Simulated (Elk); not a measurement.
MgBr2: equation of state with PBEsol

MgBr2:

```
Br Mg
1.0
     3.81000    0.00000    0.00000
    -1.90500    3.29956    0.00000
     0.00000    0.00000    6.26000
Br Mg
2 1
Direct
  0.66667 0.33333 0.75000
  0.33333 0.66667 0.25000
  0.00000 0.00000 0.00000
```

* Program: Elk 11.2.3 (patched build)
* Task: equation of state
* Functional: PBEsol
* Potentials or basis: APW+lo converged
* rgkmax: 10
* k mesh: 8 × 8 × 5
* Occupations: fermi-dirac, width 0.05 eV
* Spin: no spin polarisation

```yaml
Equilibrium_volume: 25.61 Å³/atom
Bulk_modulus_at_fixed_shape_and_positions: 41 GPa
Pressure_derivative_of_the_bulk_modulus: 4.4
```

Energy against volume, from the lowest point:
| volume (Å³/atom) | energy (meV/atom) |
| --- | --- |
| 24.658 | 4.74 |
| 25.183 | 0.87 |
| 25.707 | 0.00 |
| 26.232 | 1.83 |
| 26.757 | 6.07 |
| 27.281 | 12.48 |
| 27.806 | 20.83 |

All runs of the series together: 23 min on 8 threads of AMD EPYC 7571 (shared host).

Caveat: the cell was scaled at fixed shape and fractional positions, which overstates the stiffness of a crystal with free parameters, most of all of layers and chains; this functional lacks dispersion, which binds the layers, so the pressure and a relaxed spacing across them are unreliable.
